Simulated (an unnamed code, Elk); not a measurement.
## MoS2: computed DOS

```
Mo S
1.0
     1.58150    0.91308    6.12333
    -1.58150    0.91308    6.12333
     0.00000   -1.82616    6.12333
Mo S
1 2
Direct
  0.00000 0.00000 0.00000
  0.74840 0.74840 0.74840
  0.58490 0.58490 0.58490
```

The cell comes from COD entry 9007661, which wasn't checked; take it as a given geometry.

Computed with DFT, PBE, all-electron APW+lo, Dirac cores, scalar-relativistic bands (Elk 11.2.3 with local patches).

Sampling and basis: a Γ-centred 12×12×12 k mesh, Fermi–Dirac smearing of 0.0544 eV, R·Kmax = 8 on the mean sphere radius, lmax = 10, no spin polarisation; local orbitals for empty d or f shells were added to the species files; the unnamed code's LAPW agrees with Elk's plain run of this crystal within 0.15 eV in the gap (where the two part, Elk's levels and gaps are left out).

Task: Which of the resolved shells contributes most in the top eV of the valence band?

Result: Mo d, with 41 % of all states there; S p follows with 23 %.

Task: Where is the centre of the filled Mo d states between -15 eV and the top of the filled states?

Result: -3.86 eV from the valence-band top.

Task: Tabulate the density of states.

Result: States per eV and cell, averaged over 0.4 eV, from -13.0 to 6.9 eV, with energies (bin centres) from the valence-band top; empty bins are left out. The partial columns, the largest 4 alone, are parts inside the muffin-tin spheres by angular momentum, or the part between the spheres (interstitial), summed over atoms of an element.
```tsv
E (eV)	total	interstitial	Mo d	S p	S s
-12.9	1.69	0.52	0.09	0.01	1.04
-7.5	0.00	0.00	0.00	0.00	0.00
-7.1	0.29	0.16	0.03	0.08	0.00
-6.7	2.05	1.07	0.29	0.58	0.02
-6.3	2.76	1.39	0.46	0.78	0.02
-5.9	2.03	0.99	0.33	0.61	0.03
-5.6	1.16	0.56	0.18	0.37	0.02
-5.2	2.35	1.10	0.37	0.70	0.08
-4.8	2.99	1.36	0.49	0.88	0.12
-4.4	2.96	1.21	0.68	0.93	0.05
-4.0	3.07	1.21	0.76	1.00	0.03
-3.6	1.78	0.70	0.44	0.57	0.01
-3.2	2.04	0.79	0.49	0.67	0.01
-2.9	2.55	0.99	0.51	0.94	0.03
-2.5	2.61	1.06	0.31	1.11	0.04
-2.1	2.13	0.85	0.35	0.82	0.03
-1.7	2.79	1.01	1.05	0.60	0.03
-1.3	1.97	0.68	0.82	0.39	0.02
-0.9	0.53	0.17	0.22	0.12	0.01
-0.5	0.20	0.06	0.08	0.05	0.00
-0.2	0.06	0.02	0.03	0.01	0.00
0.6	0.10	0.02	0.06	0.01	0.00
1.0	1.45	0.38	0.86	0.15	0.01
1.4	3.35	0.86	1.89	0.45	0.03
1.8	3.77	0.98	1.97	0.65	0.05
2.2	3.36	0.90	1.64	0.64	0.05
2.5	2.36	0.68	1.07	0.45	0.05
2.9	1.89	0.55	0.83	0.37	0.04
3.3	1.33	0.35	0.56	0.34	0.02
3.7	2.03	0.50	0.90	0.51	0.05
4.1	1.04	0.24	0.50	0.22	0.04
4.5	0.08	0.02	0.04	0.02	0.00
5.2	0.10	0.06	0.01	0.00	0.00
5.6	0.44	0.28	0.03	0.02	0.01
6.0	0.87	0.54	0.07	0.04	0.02
6.4	1.05	0.65	0.08	0.05	0.03
6.8	0.92	0.57	0.06	0.05	0.03
```

Wall time with 3 atoms in the input: unnamed code, 2.3 min on one thread of Intel Xeon 6975P-C (Granite Rapids). The hosts were shared, so the times are rough. The unnamed code was a development build.
